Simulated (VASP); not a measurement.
SbAs:

```
CELL_PARAMETERS angstrom
2.03271 1.17359 3.71659
-2.03271 1.17359 3.71659
0.00000 -2.34718 3.71659
ATOMIC_POSITIONS crystal
Sb 0.22910 0.22910 0.22910
As 0.77090 0.77090 0.77090
```

The cell is a database's computed one.

| Item | Value |
| --- | --- |
| Program | VASP 6.6.1 |
| Task | relaxation of cell and atoms |
| Functional | PBE |
| Dispersion | D3(BJ) |
| Potentials or basis | VASP PAW PBE potentials, release 64 (Sb, As) |
| Cutoff | 600 eV |
| k mesh | 12 × 12 × 12 |
| Occupations | gaussian, width 0.1 eV |
| Spin | no spin polarisation |

At the start: pressure -1.4 GPa; volume 26.60 Å³/atom.

Question: How do energy, volume and symmetry change on relaxing?

Answer: Over 16 steps the energy falls by 17.9 meV/atom and the volume is 24.97 Å³/atom (-6.1 %); space group R3m (No. 160, to 0.05 Å).

Step by step:
```tsv
step	energy change (eV)	largest force (eV/Å)	pressure (GPa)	volume (Å³)
1	0.0000	0.2161	-1.39	53.20
2	-0.0138	0.3107	0.25	51.44
3	-0.0148	0.3443	0.85	50.84
4	-0.0246	0.2120	0.63	50.49
5	-0.0335	0.0262	0.36	49.75
6	-0.0336	0.0426	0.34	49.69
7	-0.0349	0.0457	-0.08	50.02
8	-0.0351	0.0461	-0.35	50.23
9	-0.0357	0.0174	-0.06	50.07
10	-0.0357	0.0147	-0.07	50.08
11	-0.0357	0.0135	-0.08	50.08
12	-0.0357	0.0112	-0.01	50.01
13	-0.0357	0.0099	0.03	49.97
14	-0.0358	0.0005	0.00	49.97
15	-0.0358	0.0046	-0.02	49.96
16	-0.0358	0.0011	0.01	49.94
```

Final structure:
```
Sb As
1.0
     2.03042    1.17227    3.49698
    -2.03042    1.17227    3.49698
     0.00000   -2.34453    3.49698
Sb As
1 1
Direct
  0.23450 0.23450 0.23450
  0.76549 0.76549 0.76549
```

Caveat: pairwise dispersion overbinds metals, which lowers pressure and volume.

Run time: the PBE+D3(BJ) cell relaxation behind this (2 atoms in its input) needed 7.7 min on one MPI rank of Intel Xeon Platinum 8488C (Sapphire Rapids). The command was `mpirun -np 1 vasp_std > vasp.out`. The host was shared, so the time is rough.
